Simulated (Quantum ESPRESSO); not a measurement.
# MnPd (P4/mmm) in Quantum ESPRESSO: Hubbard U by linear response with PBEsol+U

Aim: the Hubbard U by linear response of MnPd with PBEsol+U.

Everything below comes from runs of Quantum ESPRESSO 7.5. Logs are shortened: lines on timing, memory, paths and dates and some standing lists are left out, and cuts for length are marked.

## 1. The structure

The structure is tetragonal, space group P4/mmm (No. 123). Conventional cell: a = 2.877 Å, b = 2.877 Å, c = 3.585 Å, α = 90.00°, β = 90.00°, γ = 90.00°. Around Pd (site symmetry 4/mmm) lie 8 Mn at 2.71 Å and 4 Pd at 2.88 Å. Mn (site symmetry 4/mmm) is surrounded by 8 Pd at 2.71 Å and 4 Mn at 2.88 Å.

## 2. Hubbard U by linear response, PBEsol+U, collinear spin, ferromagnetic start

Contents of pw.in:

```
&CONTROL
  calculation = 'scf'
  prefix = 'pwscf'
  outdir = './tmp'
  pseudo_dir = './pseudo'
  tprnfor = .true.
  tstress = .true.
  disk_io = 'low'
/
&SYSTEM
  ibrav = 0
  nat = 2
  ntyp = 2
  ecutwfc = 45
  ecutrho = 360
  nbnd = 26
  occupations = 'smearing'
  smearing = 'gaussian'
  degauss = 0.01469973
  nspin = 2
  starting_magnetization(1) = 0
  starting_magnetization(2) = 0.2667
/
&ELECTRONS
  conv_thr = 4d-10
  electron_maxstep = 120
  mixing_beta = 0.3
/
ATOMIC_SPECIES
Pd   106.4200 pd_pbesol_v1.4.uspp.F.UPF
Mn    54.9380 mn_pbesol_v1.5.uspp.F.UPF
CELL_PARAMETERS angstrom
   2.8770000000    0.0000000000    0.0000000000
   0.0000000000    2.8770000000    0.0000000000
   0.0000000000    0.0000000000    3.5850000000
ATOMIC_POSITIONS crystal
Pd     0.5000000000    0.5000000000    0.5000000000
Mn     0.0000000000    0.0000000000    0.0000000000
K_POINTS automatic
8 8 6 0 0 0
HUBBARD {ortho-atomic}
U Pd-4d 5.0
U Mn-3d 1.0
```

Contents of scf2.in:

```
&CONTROL
  calculation = 'scf'
  prefix = 'pwscf'
  outdir = './tmp'
  pseudo_dir = './pseudo'
  tprnfor = .true.
  tstress = .true.
  disk_io = 'low'
/
&SYSTEM
  ibrav = 0
  nat = 2
  ntyp = 2
  ecutwfc = 45
  ecutrho = 360
  nbnd = 26
  occupations = 'smearing'
  smearing = 'gaussian'
  degauss = 0.01469973
  nspin = 2
  starting_magnetization(1) = 0
  starting_magnetization(2) = 0.2667
/
&ELECTRONS
  conv_thr = 1d-13
  electron_maxstep = 120
  mixing_beta = 0.3
  startingpot = 'file'
  startingwfc = 'file'
/
ATOMIC_SPECIES
Pd   106.4200 pd_pbesol_v1.4.uspp.F.UPF
Mn    54.9380 mn_pbesol_v1.5.uspp.F.UPF
CELL_PARAMETERS angstrom
   2.8770000000    0.0000000000    0.0000000000
   0.0000000000    2.8770000000    0.0000000000
   0.0000000000    0.0000000000    3.5850000000
ATOMIC_POSITIONS crystal
Pd     0.5000000000    0.5000000000    0.5000000000
Mn     0.0000000000    0.0000000000    0.0000000000
K_POINTS automatic
8 8 6 0 0 0
HUBBARD {ortho-atomic}
U Pd-4d 5.0
U Mn-3d 1.0
```

Contents of hp.in:

```
&INPUTHP
  prefix = 'pwscf'
  outdir = './tmp'
  nq1 = 1
  nq2 = 1
  nq3 = 1
  conv_thr_chi = 1d-06
  niter_max = 80
  iverbosity = 1
  alpha_mix(1) = 0.15
/
```

Potentials or basis: GBRV 1.5 PBEsol.

The run is started by

```console
OMP_NUM_THREADS=1 pw.x -in pw.in > pw.out
OMP_NUM_THREADS=1 pw.x -in scf2.in > scf2.out
OMP_NUM_THREADS=1 hp.x -in hp.in > hp.out
```

pw.out:

```text
This program is part of the open-source Quantum ESPRESSO suite
     for quantum simulation of materials; please cite
[... 9 lines left out ...]
     --------------------
     sticks:   dense  smooth     PW     G-vecs:    dense   smooth      PW
     Sum         853     421    137                23053     8169    1537

     Using Slab Decomposition

     bravais-lattice index     =            0
     lattice parameter (alat)  =       5.4367  a.u.
     unit-cell volume          =     200.2468 (a.u.)^3
     number of atoms/cell      =            2
     number of atomic types    =            2
     number of electrons       =        31.00
     number of Kohn-Sham states=           26
     kinetic-energy cutoff     =      45.0000  Ry
     charge density cutoff     =     360.0000  Ry
     scf convergence threshold =      4.0E-10
     mixing beta               =       0.3000
     number of iterations used =            8  plain     mixing
     Exchange-correlation= SLA  PW   PSX  PSC
                           (   1   4  10   8   0   0   0)
     Hubbard projectors: ortho-atomic
     Hubbard parameters of DFT+U (Dudarev formulation) in eV:
     U(Pd-4d) =  5.0000
     U(Mn-3d) =  1.0000

     Internal variables: lda_plus_u =T, lda_plus_u_kind = 0

     Internal variables: orbital_resolved =F, hub_pot_fix =F, apply_U = F

     celldm(1)=   5.436742  celldm(2)=   0.000000  celldm(3)=   0.000000
     celldm(4)=   0.000000  celldm(5)=   0.000000  celldm(6)=   0.000000

     crystal axes: (cart. coord. in units of alat)
               a(1) = (   1.000000   0.000000   0.000000 )
               a(2) = (   0.000000   1.000000   0.000000 )
               a(3) = (   0.000000   0.000000   1.246090 )

     reciprocal axes: (cart. coord. in units 2 pi/alat)
               b(1) = (  1.000000  0.000000  0.000000 )
               b(2) = (  0.000000  1.000000  0.000000 )
               b(3) = (  0.000000  0.000000  0.802510 )

     PseudoPot. # 1 for Pd read from file:
     pd_pbesol_v1.4.uspp.F.UPF
     Pseudo is Ultrasoft + core correction, Zval = 16.0
     Generated by new atomic code, or converted to UPF format
     Using radial grid of  887 points,  6 beta functions with:
                l(1) =   0
                l(2) =   0
                l(3) =   1
                l(4) =   1
                l(5) =   2
                l(6) =   2
     Q(r) pseudized with  8 coefficients,  rinner =    1.130   1.130   1.130
                                                       1.130   1.130

     PseudoPot. # 2 for Mn read from file:
     mn_pbesol_v1.5.uspp.F.UPF
     Pseudo is Ultrasoft + core correction, Zval = 15.0
     Generated by new atomic code, or converted to UPF format
     Using radial grid of  859 points,  6 beta functions with:
                l(1) =   0
                l(2) =   0
                l(3) =   1
                l(4) =   1
                l(5) =   2
                l(6) =   2
     Q(r) pseudized with  8 coefficients,  rinner =    0.950   0.950   0.950
                                                       0.950   0.950

     atomic species   valence    mass     pseudopotential
     Pd               16.00   106.42000     Pd( 1.00)
     Mn               15.00    54.93800     Mn( 1.00)

     Starting magnetic structure
     atomic species   magnetization
     Pd              0.000
     Mn              0.267

     16 Sym. Ops., with inversion, found

   Cartesian axes

     site n.     atom                  positions (alat units)
         1        Pd     tau(   1) = (   0.5000000   0.5000000   0.6230448  )
         2        Mn     tau(   2) = (   0.0000000   0.0000000   0.0000000  )

     number of k points=    60  Gaussian smearing, width (Ry)=  0.0147
                       cart. coord. in units 2pi/alat
        k(    1) = (   0.0000000   0.0000000   0.0000000), wk =   0.0026042
        k(    2) = (   0.0000000   0.0000000   0.1337517), wk =   0.0052083
        k(    3) = (   0.0000000   0.0000000   0.2675035), wk =   0.0052083
        k(    4) = (   0.0000000   0.0000000  -0.4012552), wk =   0.0026042
        k(    5) = (   0.0000000   0.1250000   0.0000000), wk =   0.0104167
        k(    6) = (   0.0000000   0.1250000   0.1337517), wk =   0.0208333
[... 52 lines left out ...]
        k(   59) = (  -0.5000000  -0.5000000   0.2675035), wk =   0.0052083
        k(   60) = (  -0.5000000  -0.5000000  -0.4012552), wk =   0.0026042

     Dense  grid:    23053 G-vectors     FFT dimensions: (  36,  36,  45)

     Smooth grid:     8169 G-vectors     FFT dimensions: (  24,  24,  30)

     Check: negative core charge=   -0.000011
     Generating pointlists ...
     new r_m :   0.3888 (alat units)  2.1136 (a.u.) for type    1
     new r_m :   0.3888 (alat units)  2.1136 (a.u.) for type    2

     Initial potential from superposition of free atoms

     starting charge      29.9999, renormalised to      31.0000

     negative rho (up, down):  3.781E-02 3.790E-02

     STARTING HUBBARD OCCUPATIONS:

     =================== HUBBARD OCCUPATIONS ===================
     ------------------------ ATOM    1 ------------------------
     Tr[ns(  1)] (up, down, total) =   4.75000  4.75000  9.50000
     Atomic magnetic moment for atom   1 =   0.00000
     SPIN  1
     eigenvalues:
       0.950  0.950  0.950  0.950  0.950
     eigenvectors (columns):
       1.000  0.000  0.000  0.000  0.000
       0.000  1.000  0.000  0.000  0.000
       0.000  0.000  1.000  0.000  0.000
       0.000  0.000  0.000  1.000  0.000
       0.000  0.000  0.000  0.000  1.000
     occupation matrix ns (before diag.):
       0.950  0.000  0.000  0.000  0.000
       0.000  0.950  0.000  0.000  0.000
       0.000  0.000  0.950  0.000  0.000
       0.000  0.000  0.000  0.950  0.000
       0.000  0.000  0.000  0.000  0.950
     SPIN  2
     eigenvalues:
       0.950  0.950  0.950  0.950  0.950
     eigenvectors (columns):
[... 27 lines left out ...]
       0.000  0.000  0.000  1.000  0.000
       0.000  0.000  0.000  0.000  1.000
     SPIN  2
     eigenvalues:
       0.000  0.000  0.000  0.000  0.000
     eigenvectors (columns):
       1.000  0.000  0.000  0.000  0.000
       0.000  1.000  0.000  0.000  0.000
       0.000  0.000  1.000  0.000  0.000
       0.000  0.000  0.000  1.000  0.000
       0.000  0.000  0.000  0.000  1.000
     occupation matrix ns (before diag.):
       0.000  0.000  0.000  0.000  0.000
       0.000  0.000  0.000  0.000  0.000
       0.000  0.000  0.000  0.000  0.000
       0.000  0.000  0.000  0.000  0.000
       0.000  0.000  0.000  0.000  0.000

     Number of occupied Hubbard levels =   14.5000

     Atomic wfc used for Hubbard projectors are orthogonalized

     Starting wfcs are   25 randomized atomic wfcs +    1 random wfcs

     Self-consistent Calculation

     iteration #  1     ecut=    45.00 Ry     beta= 0.30
     Davidson diagonalization with overlap
     ethr =  1.00E-02,  avg # of iterations =  4.6

     =================== HUBBARD OCCUPATIONS ===================
     ------------------------ ATOM    1 ------------------------
     Tr[ns(  1)] (up, down, total) =   4.31296  4.02500  8.33795
     Atomic magnetic moment for atom   1 =   0.28796
     SPIN  1
     eigenvalues:
       0.838  0.838  0.854  0.880  0.904
     eigenvectors (columns):
      -0.000 -0.000 -0.000  0.000 -1.000
      -0.324 -0.946  0.000 -0.000  0.000
      -0.946  0.324  0.000 -0.000  0.000
       0.000  0.000  1.000  0.000 -0.000
       0.000 -0.000  0.000 -1.000 -0.000
     occupation matrix ns (before diag.):
       0.904 -0.000 -0.000  0.000  0.000
      -0.000  0.838 -0.000  0.000  0.000
      -0.000 -0.000  0.838  0.000  0.000
       0.000  0.000  0.000  0.854 -0.000
       0.000  0.000  0.000 -0.000  0.880
     SPIN  2
     eigenvalues:
       0.698  0.804  0.824  0.824  0.875
     eigenvectors (columns):
[... 27 lines left out ...]
       0.000  0.000  0.000  0.900 -0.000
       0.000  0.000  0.000 -0.000  0.889
     SPIN  2
     eigenvalues:
       0.073  0.090  0.152  0.169  0.169
     eigenvectors (columns):
       1.000  0.000  0.000 -0.000 -0.000
       0.000 -0.000 -0.000  0.272  0.962
       0.000 -0.000 -0.000  0.962 -0.272
      -0.000  1.000 -0.000  0.000  0.000
      -0.000  0.000  1.000  0.000  0.000
     occupation matrix ns (before diag.):
       0.073 -0.000 -0.000  0.000  0.000
      -0.000  0.169 -0.000  0.000  0.000
      -0.000 -0.000  0.169  0.000  0.000
       0.000  0.000  0.000  0.090 -0.000
       0.000  0.000  0.000 -0.000  0.152

     Number of occupied Hubbard levels =   13.4313

     negative rho (up, down):  3.768E-02 3.766E-02

     total energy              =    -409.25342069 Ry
     estimated scf accuracy    <       2.02986337 Ry

     total magnetization       =     4.07 Bohr mag/cell
     absolute magnetization    =     4.09 Bohr mag/cell

     iteration #  2     ecut=    45.00 Ry     beta= 0.30
     Davidson diagonalization with overlap
     ethr =  6.55E-03,  avg # of iterations =  1.9
[... 129 lines left out ...]
     iteration # 13     ecut=    45.00 Ry     beta= 0.30
     Davidson diagonalization with overlap
     ethr =  1.06E-11,  avg # of iterations =  1.2

     negative rho (up, down):  3.853E-02 3.843E-02

     Magnetic moment per site  (integrated on atomic sphere of radius R)
     atom   1 (R=0.389)  charge= 14.5241  magn=  0.2406
     atom   2 (R=0.389)  charge= 13.4858  magn=  4.1395

     End of self-consistent calculation

     =================== HUBBARD OCCUPATIONS ===================
     ------------------------ ATOM    1 ------------------------
     Tr[ns(  1)] (up, down, total) =   4.74029  4.50808  9.24838
     Atomic magnetic moment for atom   1 =   0.23221
     SPIN  1
     eigenvalues:
       0.940  0.940  0.945  0.955  0.961
     eigenvectors (columns):
      -0.000 -0.000 -0.000  0.000 -1.000
      -0.320 -0.947  0.000 -0.000  0.000
      -0.947  0.320  0.000 -0.000  0.000
       0.000  0.000  1.000  0.000 -0.000
       0.000 -0.000  0.000 -1.000 -0.000
     occupation matrix ns (before diag.):
       0.961 -0.000 -0.000  0.000  0.000
      -0.000  0.940 -0.000  0.000  0.000
      -0.000 -0.000  0.940  0.000  0.000
       0.000  0.000  0.000  0.945 -0.000
       0.000  0.000  0.000 -0.000  0.955
     SPIN  2
     eigenvalues:
       0.857  0.897  0.908  0.908  0.938
     eigenvectors (columns):
[... 27 lines left out ...]
       0.000  0.000  0.000  0.966 -0.000
       0.000  0.000  0.000 -0.000  0.964
     SPIN  2
     eigenvalues:
       0.053  0.057  0.118  0.118  0.132
     eigenvectors (columns):
      -0.000 -1.000 -0.000  0.000  0.000
      -0.000 -0.000  0.292 -0.956  0.000
      -0.000 -0.000  0.956  0.292  0.000
       1.000 -0.000  0.000 -0.000 -0.000
       0.000  0.000 -0.000 -0.000  1.000
     occupation matrix ns (before diag.):
       0.057 -0.000 -0.000  0.000  0.000
      -0.000  0.118 -0.000  0.000  0.000
      -0.000 -0.000  0.118  0.000  0.000
       0.000  0.000  0.000  0.053 -0.000
       0.000  0.000  0.000 -0.000  0.132

     Number of occupied Hubbard levels =   14.5536

     Number of k-points >= 100: set verbosity='high' to print the bands.

     the Fermi energy is    16.6158 ev

!    total energy              =    -409.56373840 Ry
     estimated scf accuracy    <          4.1E-11 Ry
     smearing contrib. (-TS)   =      -0.00128241 Ry
     internal energy E=F+TS    =    -409.56245599 Ry

     The total energy is F=E-TS. E is the sum of the following terms:
     one-electron contribution =    -146.69007316 Ry
     hartree contribution      =      93.71290216 Ry
     xc contribution           =     -57.72084035 Ry
     ewald contribution        =    -299.01238511 Ry
     Hubbard energy            =       0.14794046 Ry

     total magnetization       =     4.52 Bohr mag/cell
     absolute magnetization    =     4.59 Bohr mag/cell

     convergence has been achieved in  13 iterations

     negative rho (up, down):  3.853E-02 3.843E-02

     Forces acting on atoms (cartesian axes, Ry/au):

     atom    1 type  1   force =     0.00000000    0.00000000    0.00000000
     atom    2 type  2   force =     0.00000000    0.00000000    0.00000000

     Total force =     0.000000     Total SCF correction =     0.000000

     Computing stress (Cartesian axis) and pressure

     negative rho (up, down):  3.853E-02 3.843E-02
          total   stress  (Ry/bohr**3)                   (kbar)     P=       17.82
   0.00020187   0.00000000   0.00000000           29.70        0.00        0.00
   0.00000000   0.00020187   0.00000000            0.00       29.70        0.00
   0.00000000   0.00000000  -0.00004041            0.00        0.00       -5.94

=------------------------------------------------------------------------------=
   JOB DONE.
=------------------------------------------------------------------------------=
```

It took 7.7 min on 1 thread of Arm Neoverse V1, shared host; peak memory 0.18 GiB.

Results:

```
Free energy                                           : -5572.3985 eV
Pressure                                              : 1.8 GPa
Band gap on the k mesh                                : none (metal or under the smearing width)
Net moment                                            : 4.52 μB per cell
Absolute moment                                       : 4.59 μB per cell
Site moments                                          : Pd +0.24; Mn +4.14 μB
Valence electrons inside the program's atomic spheres : Pd 14.52; Mn 13.49
Hubbard U from linear response                        : 5.04, 3.08 eV
```

Eigenvalues of the final occupation matrices:
```
   site  spin  trace               eigenvalues
Pd 1 4d     1   4.74  0.94 0.94 0.95 0.96 0.96
Pd 1 4d     2   4.51  0.86 0.90 0.91 0.91 0.94
Mn 2 3d     1   4.83  0.96 0.96 0.96 0.97 0.98
Mn 2 3d     2   0.48  0.05 0.06 0.12 0.12 0.13
```

Hubbard U from linear response:
| site | manifold | U (eV) |
| --- | --- | --- |
| 1 | Pd-4d | 5.04 |
| 2 | Mn-3d | 3.08 |
On the first site the bare response is -0.195 and the screened one -0.091 eV⁻¹.

Caveat: the k mesh is coarse; the computed U isn't converged in cell size; the U is typed as a test and isn't derived for this compound.
